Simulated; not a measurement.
## CdTe: band gap as volume per atom varies

Band levels at named k points (names of the unstrained cell) at fixed atoms, from the valence top (v1 top filled band, c1 lowest empty), gap the least over mesh, points and any path between them, spin-unpolarised plane waves, DDH-PBE0 mixes 1/eps_inf of exact exchange. The results are calculated, by an electronic-structure code.

Cell of the first row (space group P6_3mc, No. 186):
```
cell vectors (Å)
   4.4487     0.0000     0.0000
  -2.2244     3.8527     0.0000
   0.0000     0.0000     7.2925
atoms (fractions of the cell vectors)
Cd  0.33333  0.66667  0.00050
Cd  0.66667  0.33333  0.50050
Te  0.33333  0.66667  0.37450
Te  0.66667  0.33333  0.87450
```

Settings of every row: periodic directions 3; functional r2SCAN; spin orbit no; potentials PAW; wave cutoff 500 eV; k mesh 6x6x4; smearing width 0 eV.

Point:
```csv
name,a (fraction of the reciprocal vector),b (fraction of the reciprocal vector),c (fraction of the reciprocal vector)
Gamma,0,0,0
M,0.5,0,0
K,0.3333,0.3333,0
A,0,0,0.5
L,0.5,0,0.5
H,0.3333,0.3333,0.5
```

Limits: semilocal functionals tend to give too small a gap; no spin-orbit coupling, which shifts gaps with heavier elements (CdTe); the cell comes from a prototype or a list of computed structures and needn't be the stable phase.

```csv
row,volume per atom (Å³),band gap (eV),least direct gap (eV)
1,31.248,1.628,1.628
2,32.235,?,?
3,33.242,1.414,1.414
4,34.27,1.31,1.31
5,35.318,1.208,1.208
6,35.319,1.208,1.208
7,36.389,1.108,1.108
8,37.459,1.015,1.015
9,38.503,0.926,0.926
10,38.594,0.919,0.919
11,39.729,0.828,0.828
```

Question: what band gap should row 2 give?

Worked fit of band gap. Take t = volume per atom − 36, in Å³. The shown rows have t = -4.752, -2.758, -1.73, -0.682, -0.681, 0.389, 1.459, 2.503, 2.594, 3.729. Least squares give band gap = 1.1443 − 0.09222 × t + 0.002009 × t² eV; a straight line predicts inner rows, each left out in turn, worse (root mean square 0.01 against 0.00055 eV). The rows lie off it by 0.000, 0.000, 0.000, 0.000, 0.000, -0.001, 0.001, 0.000, 0.000, 0.000. The withheld row has t = -3.765, so the fit gives 1.1443 − 0.09222 × (-3.765) + 0.002009 × (-3.765)² = 1.520 eV.

The calculation gave 1.52 eV. The fit meets it to the printed digit.

The other values of row 2: least direct gap 1.52 eV.

Cost: 11 timed runs behind this (r2SCAN single point; inputs of 4 atoms) took 6 to 27 s of wall time each (median 9.1 s), on 2 to 4 threads of various AMD EPYC and Arm Neoverse processors (where recorded). Launch command of the longest: `dft run input.yaml --threads 2 --pin off --max-ram 2211MiB --backend cpu --events-out ev --progress --plain --runs-dir out`. Some hosts were shared, so the times are rough. The program was a development build.
